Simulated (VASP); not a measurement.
Runs of VASP 6.6.1 on SrSi3Au. It takes space group I4mm (No. 107, tetragonal). Conventional cell: a = 4.428 Å, b = 4.428 Å, c = 9.910 Å, α = 90.00°, β = 90.00°, γ = 90.00°. Au (site symmetry 4mm) has 5 Si at 2.52 to 2.53 Å as nearest neighbours. Sr (site symmetry 4mm) is surrounded by 13 Si at 3.27 to 3.76 Å and 5 Au at 3.40 to 3.63 Å. Si (site symmetry 2mm) has 2 Au at 2.53 Å and 2 Si at 2.53 Å as nearest neighbours. Si (site symmetry 4mm) is surrounded by 1 Au at 2.52 Å and 4 Si at 2.53 Å. The cell is a database's computed one.

| task | level | cell | cutoff (eV) | smearing | gap on the mesh (eV) | pressure (GPa) | relaxed volume (Å³/atom) | largest force (eV/Å) |
| --- | --- | --- | --- | --- | --- | --- | --- | --- |
| relaxation of cell and atoms | revPBE | relaxed | 600 | fermi-dirac 0.05 eV | none | 0.0 | 20.05 | 0.01 |
| single point | PBE | as given | 520 | gaussian 0.011 eV | none | 1.2 | - | (b) |
| band structure | RPBE | as given | 520 | fermi-dirac 0.05 eV | - | 3.2 | - | 0.12 |
| relaxation of cell and atoms | RPBE | relaxed | 600 | fermi-dirac 0.05 eV | none | 0.0 | (a) | - |

Alike in all rows: potentials or basis VASP PAW PBE potentials, release 64 (Au, Sr_sv, Si); no spin polarisation; k mesh 9 × 9 × 9.

**Question.** Fill in the values left out.

**Answer.** (a) 20.17; (b) 0.10.

Caveats: the PAW data sets were made with another functional, which shifts forces and pressure a little (some runs); spin-orbit coupling is left out, which moves the levels of the heavy elements (some runs).

A k mesh can miss the band edges, and the runs leave out spin-orbit coupling on Au, Sr.

A gap of «none» marks a metal or a gap under the smearing width.

Wall times with 5 atoms in the input: PBE single point, 7.3 min; RPBE band structure, 15 min; revPBE cell relaxation, 21 min; RPBE cell relaxation, 22 min. They ran on one MPI rank of Intel Xeon Platinum 8259CL (Skylake/Cascade Lake). Launch command: `mpirun -np 1 vasp_std > vasp.out`. This isn't a like-for-like benchmark. The hosts were shared with other jobs, which can slow a run.
